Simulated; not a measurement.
## Eu vacancy in EuZn2Sb2

Level of theory: PBE, collinear spin, scalar-relativistic; plane waves to 420 eV (PAW set soft_2), k-mesh 3×3×3.

The relaxed host crystal (no gap at this level of theory):

```cif
data_structure
_symmetry_space_group_name_H-M 'P 1'
_symmetry_Int_Tables_number 1
_cell_length_a 4.5547
_cell_length_b 4.5547
_cell_length_c 7.4610
_cell_angle_alpha 90.000
_cell_angle_beta 90.000
_cell_angle_gamma 120.000
_cell_volume 134.05
loop_
_atom_site_label
_atom_site_type_symbol
_atom_site_fract_x
_atom_site_fract_y
_atom_site_fract_z
_atom_site_occupancy
Eu1 Eu 0.00000 0.00000 0.00000 1
Sb1 Sb 0.66667 0.33333 0.73627 1
Sb2 Sb 0.33333 0.66667 0.26373 1
Zn1 Zn 0.66667 0.33333 0.35999 1
Zn2 Zn 0.33333 0.66667 0.64001 1
```

Supercell of 20 atoms, rows of the matrix [[0,0,-1],[0,-2,0],[-2,0,0]] times the cell vectors; Eu vacancy at (0.000, 0.000, 0.000) in fractions of the cell above. Atoms are relaxed at the host's cell, from a start shaken by 0.05 Å near the defect. The cell loses 1 of its 4 Eu, so this is a heavily defective crystal.

Distances from the empty Eu site (Å), by shell of the perfect crystal:

```csv
shell,perfect crystal,"relaxed, charge 0"
6 Sb,3.28,3.27
```

| charge | moment of the cell (μB) | gap of the cell on the mesh (eV) |
| --- | --- | --- |
| 0 | 20.06 | 0.00 |

At charge 0 the unpaired electrons sit on atoms with moments (μB): 3 Eu of 6.73.

Formation energy of the neutral defect: 2.89 eV, taking atoms from and to the elements' standard states (no corrections for gases), so it belongs to those chemical potentials alone.

Caveats: 4f shell without a U, which puts 4f levels too near the Fermi level; open f or d shells may hold a state above the lowest; small supercell, so energies and levels can be off by tenths of an eV; one random start near the defect, so other minima are possible.

Wall-clock times, where recorded: PBE cell relaxation (5 atoms), 15 s; PBE single point (20 atoms), 17 s; PBE relaxation (19 atoms), 2.8 min. They ran on 8 threads of Intel Xeon 6975P-C (Granite Rapids). Launch command: `dft run input.yaml --threads 8 --pin off --max-ram 14336MiB --backend cpu --events-out ev --progress --plain --runs-dir out`. This isn't a like-for-like benchmark. The machines were shared, and the program was a development build.
